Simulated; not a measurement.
Crystal: KNbO3.

```
CELL_PARAMETERS angstrom
4.02918 0.00000 0.00000
0.00000 4.02918 0.00000
0.00000 0.00000 4.02918
ATOMIC_POSITIONS crystal
Nb 0.50000 0.50000 0.50000
K 0.00000 0.00000 0.00000
O 0.50000 0.50000 0.00000
O 0.50000 0.00000 0.50000
O 0.00000 0.50000 0.50000
```

Measurements of this composition are mostly on another form, of space group No. 38.

Program: an electronic-structure code. Alike in all runs: no spin polarisation; cell as given.

Problem. Order these runs on this cell by their band gap on the k mesh, lowest first.
A. level HSE03; potentials or basis built-in PAW; k mesh 4 × 4 × 4; cutoff (eV) 420; smearing methfessel-paxton 0.15 eV; other keys crystal.symmetry = detect False
B. level r2SCAN+U; potentials or basis SPMS NC; U Nb d U = 4.5 eV; k mesh 7 × 7 × 7; cutoff (eV) 1034; smearing fixed; double counting amf; hubbard projectors ortho-atomic (the default)
C. level CAM-B3LYP+D4; potentials or basis built-in PAW; k mesh 4 × 4 × 4; cutoff (eV) 420; smearing methfessel-paxton 0.05 eV

Solution. B (1.95 eV), A (2.51 eV), C (5.77 eV).

Caveats: the meta-GGA runs on potentials made for a GGA (some runs); odd divisions of the mesh miss points on the zone boundary, where band edges often lie, so the gap on the mesh can be too wide (some runs).

A k mesh can miss the band edges, odd and even meshes differently.

Runs at the PBE level aren't shown here.

Time and hardware: 3 timed runs behind this (inputs of 5 atoms) took 20 s to 2.7 min of wall time each, on 2 threads of Arm Neoverse V1. Among them: HSE03 single point, 95 s. Launch command: `dft run input.yaml --threads 2 --pin off --max-ram 5120MiB --backend cpu --events-out ev --progress --plain --runs-dir out`. The hosts were shared with other jobs. The program was a development build.
